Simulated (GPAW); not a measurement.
Crystal: BN.

```
N B
1.0
     2.49824    0.00000    0.00000
    -1.24912    2.16354    0.00000
     0.00000    0.00000    6.63570
N B
2 2
Direct
  0.66667 0.33333 0.25000
  0.33333 0.66667 0.75000
  0.66667 0.33333 0.75000
  0.33333 0.66667 0.25000
```

```yaml
Program: GPAW 26.7.0
Task: relaxation of cell and atoms
Functional: revPBE
Dispersion: D3
Potentials_or_basis: the program's PAW data sets (release 1.2.1) made for this functional
Cutoff: 800 eV
Basis: pw
k_mesh: 9 × 9 × 3
Occupations: fermi-dirac, width 0.05 eV
Spin: no spin polarisation
```

At the start: pressure 3.9 GPa; volume 8.97 Å³/atom.

**Question.** How do energy, volume and symmetry change on relaxing?

**Answer.** Over 9 steps the energy falls by 3.2 meV/atom and the volume is 8.70 Å³/atom (-3.0 %); space group P6_3/mmc (No. 194, to 0.05 Å).

Step by step:
```csv
step,energy change (eV),largest force (eV/Å),pressure (GPa),volume (Å³)
1,0.0000,0.0022,3.95,35.87
2,-0.0044,0.0015,2.94,35.95
3,-0.0129,0.0017,-0.67,36.25
4,-0.0130,0.0013,-0.76,36.25
5,-0.0142,0.0047,-1.78,36.01
6,-0.0142,0.0089,-2.11,35.59
7,-0.0132,0.0116,-1.43,34.99
8,-0.0126,0.0088,-0.45,34.78
9,-0.0126,0.0052,0.00,34.78
```

Final structure:
```cif
data_structure
_symmetry_space_group_name_H-M 'P 1'
_symmetry_Int_Tables_number 1
_cell_length_a 2.5136
_cell_length_b 2.5136
_cell_length_c 6.3565
_cell_angle_alpha 90.000
_cell_angle_beta 90.000
_cell_angle_gamma 120.000
_cell_volume 34.78
loop_
_atom_site_label
_atom_site_type_symbol
_atom_site_fract_x
_atom_site_fract_y
_atom_site_fract_z
_atom_site_occupancy
N1 N 0.66667 0.33333 0.24977 1
N2 N 0.33333 0.66667 0.75023 1
B1 B 0.66667 0.33333 0.75027 1
B2 B 0.33333 0.66667 0.24973 1
```

Caveat: the real-space grid changes only in steps as the cell moves.

The revPBE+D3 cell relaxation behind this (4 atoms in its input) took 2.7 min on one thread of Arm Neoverse V1. The host was shared with other jobs, which can slow a run.
